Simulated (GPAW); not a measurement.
# PbSe (Clausthalite) (Fm-3m) in GPAW: notebook

The runs below take PbSe (Clausthalite) through equation of state, band structure, with PBE+D3(BJ), OLYP, optB88-vdW.

Everything below comes from runs of GPAW 26.7.0. Logs are shortened: lines on timing, memory, paths and dates and some standing lists are left out, and cuts for length are marked. The log counts tension as positive stress, the text compression.

**Experimental background.**

From a printed reference work, monograph, for a bulk crystal of PbSe at 4.2 K: band gap 0.15 eV (direct).

The runs below are set against these values where they give the same quantity.

## Step 1: Starting point

It takes space group Fm-3m (No. 225, cubic). Conventional cell: a = 6.121 Å, b = 6.121 Å, c = 6.121 Å, α = 90.00°, β = 90.00°, γ = 90.00°. Pb (site symmetry m-3m) has 6 Se at 3.06 Å as nearest neighbours. Around Se (site symmetry m-3m) lie 6 Pb at 3.06 Å.

## Step 2: Equation of state, PBE+D3(BJ)

File run.py:

```python
from ase.calculators.mixing import SumCalculator
from ase.eos import EquationOfState
from ase.io import Trajectory, read
from ase.units import GPa
from dftd3.ase import DFTD3
from gpaw import GPAW, PW

atoms = read('PbSe.cif')

traj = Trajectory('eos.traj', 'w')
volumes, energies = [], []
for x in [0.94, 0.96, 0.98, 1.0, 1.02, 1.04, 1.06]:
    a = atoms.copy()
    a.set_cell(atoms.cell * x**(1 / 3), scale_atoms=True)
    calc = GPAW(mode=PW(600),
                xc='PBE',
                kpts={'size': (6, 6, 6), 'gamma': True},
                occupations={'name': 'fermi-dirac', 'width': 0.05},
                nbands=19,
                convergence={'density': 1e-05, 'energy': 1e-05},
                maxiter=150,
                txt=f'eos-{x:.2f}.txt')
    a.calc = SumCalculator([calc, DFTD3(method='pbe', damping='d3bj')])
    energies.append(a.get_potential_energy())
    volumes.append(a.get_volume())
    p = -a.get_stress()[:3].mean() / GPa
    calc.write(f'eos-{x:.2f}.gpw')
    traj.write(a)
    print(f'{x:.2f} {volumes[-1]:10.4f} A^3 {energies[-1]:14.6f} eV {p:9.3f} GPa', flush=True)

v0, e0, B = EquationOfState(volumes, energies, eos='birchmurnaghan').fit()
print(f'V0 = {v0:.4f} A^3, E0 = {e0:.6f} eV, B0 = {B / GPa:.2f} GPa')
```

File PbSe.cif:

```cif
data_PbSe
_cell_length_a 4.32841274
_cell_length_b 4.32841274
_cell_length_c 4.32841274
_cell_angle_alpha 60.00000000
_cell_angle_beta 60.00000000
_cell_angle_gamma 60.00000000
_space_group_name_H-M_alt 'P1'
_space_group_name_Hall 'P 1'
_space_group_IT_number 1
loop_
_space_group_symop_operation_xyz
'x,y,z'
loop_
_atom_site_label
_atom_site_type_symbol
_atom_site_symmetry_multiplicity
_atom_site_Wyckoff_symbol
_atom_site_fract_x
_atom_site_fract_y
_atom_site_fract_z
_atom_site_occupancy
Pb1 Pb 1 a 0.0000000000 0.0000000000 0.0000000000 1
Se1 Se 1 a 0.5000000000 0.5000000000 0.5000000000 1
```

Potentials or basis: GPAW PAW data sets (gpaw-data 1.2.1), pw.

On the command line:

```console
$ OMP_NUM_THREADS=1 python run.py
```

The program printed:

```text
__  _  _
 | _ |_)|_||  |
 |__||  | ||/\| - 26.7.0

Input parameters:
  mode=PW(ecut=600.0),
  convergence={'density': 1e-05, 'energy': 1e-05},
  kpts=MonkhorstPack(size=(6, 6, 6), gamma=True),
  maxiter=150,
  nbands=19,
  occupations=Occupations(name='fermi-dirac', width=0.05),
  xc=XC(name='PBE')

Diagonalizing LCAO Hamiltonian
Converting LCAO to pw mode

                   Se

       Pb

Atoms  # Å, Bohr magnetons
|   | symbol |        x |        y |        z |    initial magnetic moments |
|---|--------|----------|----------|----------|-----------------------------|
| 0 |     Pb | 0.000000 | 0.000000 | 0.000000 | ( 0.0000,  0.0000,  0.0000) |
| 1 |     Se | 4.269914 | 2.465236 | 1.743185 | ( 0.0000,  0.0000,  0.0000) |

Unit cell  # Å
| periodic |        x |        y |        z |  lengths |    angles |
|----------|----------|----------|----------|----------|-----------|
|      yes | 4.269914 | 0.000000 | 0.000000 | 4.269914 | 60.000000 |
|      yes | 2.134957 | 3.697854 | 0.000000 | 4.269914 | 60.000000 |
|      yes | 2.134957 | 1.232618 | 3.486370 | 4.269914 | 60.000000 |

Number of symmetries: 48
Symmetry operations  # r_c * U_cc + t_c -> r_c
|    | kind |            matrix            |
|----|------|------------------------------|
|  0 |  σ   |  1, 0, 0,  1, 0,-1,  1,-1, 0 |
|  1 |  C2  |  1, 0, 0,  1,-1, 0,  1, 0,-1 |
|  2 |  E   |  1, 0, 0,  0, 1, 0,  0, 0, 1 |
|  3 |  σ   |  1, 0, 0,  0, 0, 1,  0, 1, 0 |
|  4 |  C4  |  1, 0,-1,  1, 0, 0,  1,-1, 0 |
|  5 |  S6  |  1, 0,-1,  1,-1, 0,  1, 0, 0 |
|  6 |  σ   |  1, 0,-1,  0, 1,-1,  0, 0,-1 |
|  7 |  C3  |  1, 0,-1,  0, 0,-1,  0, 1,-1 |
|  8 |  S6  |  1,-1, 0,  1, 0, 0,  1, 0,-1 |
|  9 |  C4  |  1,-1, 0,  1, 0,-1,  1, 0, 0 |
| 10 |  C3  |  1,-1, 0,  0,-1, 1,  0,-1, 0 |
| 11 |  σ   |  1,-1, 0,  0,-1, 0,  0,-1, 1 |
| 12 |  σ   |  0, 1, 0,  1, 0, 0,  0, 0, 1 |
| 13 |  C4  |  0, 1, 0,  0, 1,-1, -1, 1, 0 |
| 14 |  C3  |  0, 1, 0,  0, 0, 1,  1, 0, 0 |
| 15 |  S6  |  0, 1, 0, -1, 1, 0,  0, 1,-1 |
| 16 |  C2  |  0, 1,-1,  1, 0,-1,  0, 0,-1 |
| 17 |  σ   |  0, 1,-1,  0, 1, 0, -1, 1, 0 |
| 18 |  S4  |  0, 1,-1,  0, 0,-1,  1, 0,-1 |
| 19 |  C4  |  0, 1,-1, -1, 1, 0,  0, 1, 0 |
| 20 |  C3  |  0, 0, 1,  1, 0, 0,  0, 1, 0 |
| 21 |  σ   |  0, 0, 1,  0, 1, 0,  1, 0, 0 |
| 22 |  S6  |  0, 0, 1,  0,-1, 1, -1, 0, 1 |
| 23 |  C4  |  0, 0, 1, -1, 0, 1,  0,-1, 1 |
| 24 |  S4  |  0, 0,-1,  1, 0,-1,  0, 1,-1 |
| 25 |  C3  |  0, 0,-1,  0, 1,-1,  1, 0,-1 |
| 26 |  C2  |  0, 0,-1,  0,-1, 0, -1, 0, 0 |
| 27 |  S6  |  0, 0,-1, -1, 0, 0,  0,-1, 0 |
| 28 |  S4  |  0,-1, 1,  1,-1, 0,  0,-1, 0 |
| 29 |  C4  |  0,-1, 1,  0, 0, 1, -1, 0, 1 |
| 30 |  C2  |  0,-1, 1,  0,-1, 0,  1,-1, 0 |
| 31 |  σ   |  0,-1, 1, -1, 0, 1,  0, 0, 1 |
| 32 |  C3  |  0,-1, 0,  1,-1, 0,  0,-1, 1 |
| 33 |  S6  |  0,-1, 0,  0, 0,-1, -1, 0, 0 |
| 34 |  S4  |  0,-1, 0,  0,-1, 1,  1,-1, 0 |
| 35 |  C2  |  0,-1, 0, -1, 0, 0,  0, 0,-1 |
| 36 |  C2  | -1, 1, 0,  0, 1, 0,  0, 1,-1 |
| 37 |  S6  | -1, 1, 0,  0, 1,-1,  0, 1, 0 |
| 38 |  S4  | -1, 1, 0, -1, 0, 1, -1, 0, 0 |
| 39 |  C3  | -1, 1, 0, -1, 0, 0, -1, 0, 1 |
| 40 |  S6  | -1, 0, 1,  0, 0, 1,  0,-1, 1 |
| 41 |  C2  | -1, 0, 1,  0,-1, 1,  0, 0, 1 |
| 42 |  C3  | -1, 0, 1, -1, 1, 0, -1, 0, 0 |
| 43 |  S4  | -1, 0, 1, -1, 0, 0, -1, 1, 0 |
| 44 |  C2  | -1, 0, 0,  0, 0,-1,  0,-1, 0 |
| 45 |  i   | -1, 0, 0,  0,-1, 0,  0, 0,-1 |
| 46 |  σ   | -1, 0, 0, -1, 1, 0, -1, 0, 1 |
| 47 |  C2  | -1, 0, 0, -1, 0, 1, -1, 1, 0 |

BZ-sampling:
  Number of BZ points: 216
  Number of IBZ points: 16

  Monkhorst-Pack size: [6, 6, 6]
  Monkhorst-Pack shift: [0.08333333333333333, 0.08333333333333333, 0.08333333333333333]

K-points  # in reciprocal-cell coordinates
|     |                                coordinates |     weight |
|-----|--------------------------------------------|------------|
|   0 | (  0.00000000,   0.00000000,   0.00000000) | 0.00462963 |
|   1 | (  0.16666667,   0.16666667,   0.00000000) | 0.02777778 |
|   2 | (  0.16666667,   0.16666667,   0.16666667) | 0.03703704 |
|   3 | (  0.33333333,   0.16666667,   0.16666667) | 0.05555556 |
|   4 | (  0.33333333,   0.33333333,  -0.33333333) | 0.05555556 |
|   5 | (  0.33333333,   0.33333333,   0.00000000) | 0.02777778 |
|   6 | (  0.33333333,   0.33333333,   0.16666667) | 0.11111111 |
|   7 | (  0.33333333,   0.33333333,   0.33333333) | 0.03703704 |
|   8 | (  0.50000000,   0.33333333,  -0.33333333) | 0.11111111 |
|   9 | (  0.50000000,   0.33333333,  -0.16666667) | 0.05555556 |
| ... |                                            |            |
|  15 | (  0.50000000,   0.50000000,   0.50000000) | 0.01851852 |

Plane wave coefficients: 1868
Cutoff: 600.0 eV

Spin-components: 1 (collinear spins)
Bands:           19
Projectors:      11
Spin-degeneracy: 2
Datatype:        complex128

Parallelization:
  kpt:    1
  domain: 1
  band:   1

Density:
  Valence electrons: 20.0
  Components: 1
  Grid points: [25 25 25]
  Charge: 0.0  # |e|

Potential:
  Grid points: [25 25 25]

species:
  Pb:
    name:    Lead
    Z:       82.0
    valence: 14
    core:    68
    charge:  0.0  # [|e|]
    compensation charges:
      type: gauss
      rc: 0.38  # [Å]
      lmax: 2
    cutoffs:
      filter: 2.36  # [Å]
      core: 2.43  # [Å]
    projectors
    | kind |    occ | energy [eV] | rcut [Å] |
    |------|--------|-------------|----------|
    |   6s |  2.000 |     -11.969 |    1.259 |
    |   6p |  2.000 |      -3.506 |    1.275 |
    |   5d | 10.000 |     -21.211 |    1.217 |
    |    s |        |      15.243 |    1.259 |
    |    p |        |      23.705 |    1.275 |
    |    d |        |       6.001 |    1.217 |

    Using partial waves for Pb as LCAO basis

  Se:
    name:    Selenium
    Z:       34.0
    valence: 6
    core:    28
    charge:  0.0  # [|e|]
    compensation charges:
      type: gauss
      rc: 0.27  # [Å]
      lmax: 2
    cutoffs:
      filter: 1.77  # [Å]
      core: 2.67  # [Å]
    projectors
    | kind |    occ | energy [eV] | rcut [Å] |
    |------|--------|-------------|----------|
    |   4s |  2.000 |     -17.277 |    0.847 |
    |   4p |  4.000 |      -6.512 |    1.005 |
    |    s |        |       9.935 |    0.847 |
    |    p |        |      20.699 |    1.005 |
    |    d |        |       0.000 |    0.847 |

    Using partial waves for Se as LCAO basis

Reference energy: -633377.995495  # eV

eigensolver:
  PPCG
  Converge bands: occupied
  niter=2

density mixing:
  MSR1-Mixer
  Pratt-step length: 0.05
  Maximum mixing coefficient: 0.75
  Old densities: 10
  SVD Regularization: 0.005
  Good broyden scale: 1.0
  Trust region scale: 1.0
  Backstep threshold: 4.0
  History deletion threshold: 6.0
  Fourier metric: weight=20.0, sigma=0.015

occupation numbers:
  Fermi-Dirac:
    width: 0.0500  # eV

poisson solver:
  ecut: 4800.0  # eV

xc functional:
  name: PBE with 2 nearest neighbor stencil

convergence criteria:
- Maximum integral of absolute [dens]ity change: 1e-05 electrons / valence electron
- Maximum [total energy] change in last 3 cyles: 1e-05 eV / valence electron
- Maximum integral of absolute [eigenst]ate change: 4e-08 eV^2 / valence electron
maximum number of iterations: 150

SCF iterations
|iter     | |      energy | eigst |  dens |
|---------|-|-------------|-------|-------|
|iter:   1| |   -8.577865 | -0.21 |       |
|iter:   2| |   -8.525882 | -2.08 | -1.26 |
|iter:   3| |   -8.352146 | -1.95 | -1.30 |
|iter:   4| |   -8.353527 | -3.75 | -1.92 |
|iter:   5| |   -8.354100 | -4.32 | -2.32 |
|iter:   6| |   -8.354126 | -5.63 | -3.28 |
|iter:   7| |   -8.354129c| -6.74 | -3.77 |
|iter:   8| |   -8.354129c| -7.75c| -4.50 |
|iter:   9| |   -8.354129c| -7.89c| -5.21c|

Converged in 9 steps
Energy contributions relative to reference atoms: (reference = -633377.995495)

Energy contributions:
  Kinetic:          23.165026
  Coulomb:         -22.660062
  Zero:             -0.062042
  External:          0.000000
  Xc:               -8.795962
  Entropy:          -0.002179
  Spinorbit:         0.000000
  ----------------------------
  Free energy:      -8.355219
  Extrapolated:     -8.354129

dipole moment: (-36.101112, -20.842987, -14.738217)  # |e|*Ang

Fermi level: 6.789
Eigenvalues  # (at kpt = [0.000, 0.000, 0.000])
| band index |      eig [eV] | occ [0-2] |
|------------|---------------|-----------|
|          0 |       -10.239 |     2.000 |
|        ... |               |           |
|          2 |       -10.236 |     2.000 |
|          3 |       -10.236 |     2.000 |
|          4 |       -10.236 |     2.000 |
|          5 |        -7.281 |     2.000 |
|          6 |         0.496 |     2.000 |
|          7 |         4.578 |     2.000 |
[... 9 lines left out ...]
|         17 |        15.315 |     0.000 |
|         18 |        15.684 |     0.000 |

Gap: 0.097 eV
Transition (v -> c):
  (s=0, k=15, n=9, [0.50, 0.50, 0.50]) -> (s=0, k=15, n=10, [0.50, 0.50, 0.50])
No difference between direct/indirect transitions

Stress tensor  # eV/Ang^3
|         x |         y |         z |
|-----------|-----------|-----------|
| -0.028540 |  0.000000 |  0.000000 |
|  0.000000 | -0.028540 |  0.000000 |
|  0.000000 |  0.000000 | -0.028540 |

# Writing to eos-0.96.gpw (mode='')
```

It took 56 s on 1 thread of Arm Neoverse V2, shared host; peak memory 0.26 GiB.

Results:

| Item | Value |
| --- | --- |
| Equilibrium volume | 28.70 Å³/atom |
| Bulk modulus | 50 GPa |
| Pressure derivative of the bulk modulus | 4.1 (rough: it moves with the points fitted) |

Energy against volume, from the lowest point:
```
volume (Å³/atom)  energy (meV/atom)
          26.951              18.59
          27.524               8.15
          28.097               2.07
          28.671               0.00
          29.244               1.57
          29.818               6.43
          30.391              14.15
```

Spin-orbit coupling is left out, which matters for the levels of Pb.

## Step 3: Equation of state, OLYP

run.py: that of step 2 with these lines changed.

```diff
@@ -1,2 +1 @@
-from ase.calculators.mixing import SumCalculator
 from ase.eos import EquationOfState
@@ -4,6 +3,7 @@
 from ase.units import GPa
-from dftd3.ase import DFTD3
-from gpaw import GPAW, PW
+from gpaw import GPAW, PW, setup_paths
 
-atoms = read('PbSe.cif')
+setup_paths.insert(0, '.')
+
+atoms = read('PbSe.xyz')
 
@@ -15,3 +15,3 @@
     calc = GPAW(mode=PW(600),
-                xc='PBE',
+                xc='GGA_X_OPTX+GGA_C_LYP',
                 kpts={'size': (6, 6, 6), 'gamma': True},
@@ -20,6 +20,7 @@
                 convergence={'density': 1e-05, 'energy': 1e-05},
+                eigensolver='davidson',
                 maxiter=150,
                 txt=f'eos-{x:.2f}.txt')
-    a.calc = SumCalculator([calc, DFTD3(method='pbe', damping='d3bj')])
-    energies.append(a.get_potential_energy())
+    a.calc = calc
+    energies.append(a.get_potential_energy(force_consistent=True))
     volumes.append(a.get_volume())
```

File PbSe.xyz:

```xyz
2
Lattice="0.0000000000 3.0606500000 3.0606500000 3.0606500000 0.0000000000 3.0606500000 3.0606500000 3.0606500000 0.0000000000" Properties=species:S:1:pos:R:3 pbc="T T T"
Pb     0.0000000000      0.0000000000      0.0000000000
Se     3.0606500000      3.0606500000      3.0606500000
```

Potentials or basis: PAW data sets generated in the run's folder for this functional, pw.

On the command line:

```console
$ gpaw-setup -f GGA_X_OPTX+GGA_C_LYP Pb Se
$ OMP_NUM_THREADS=1 python run.py
```

It took 58 s on 1 thread of Arm Neoverse V2, shared host; peak memory 0.27 GiB.

The run converged. Its results:

| Quantity | Value |
| --- | --- |
| Equilibrium volume | 31.00 Å³/atom (rough: see the caveat) |
| Bulk modulus | 39 GPa (rough) |

Energy against volume, from the lowest point:
| volume (Å³/atom) | energy (meV/atom) |
| --- | --- |
| 26.951 | 80.11 |
| 27.524 | 56.50 |
| 28.097 | 37.50 |
| 28.671 | 22.74 |
| 29.244 | 11.81 |
| 29.818 | 4.35 |
| 30.391 | 0.00 |

Caveat: the minimum lies near or beyond the end of the volumes run. Spin-orbit coupling is left out, which matters for the levels of Pb.

[end of part 1 of 2]
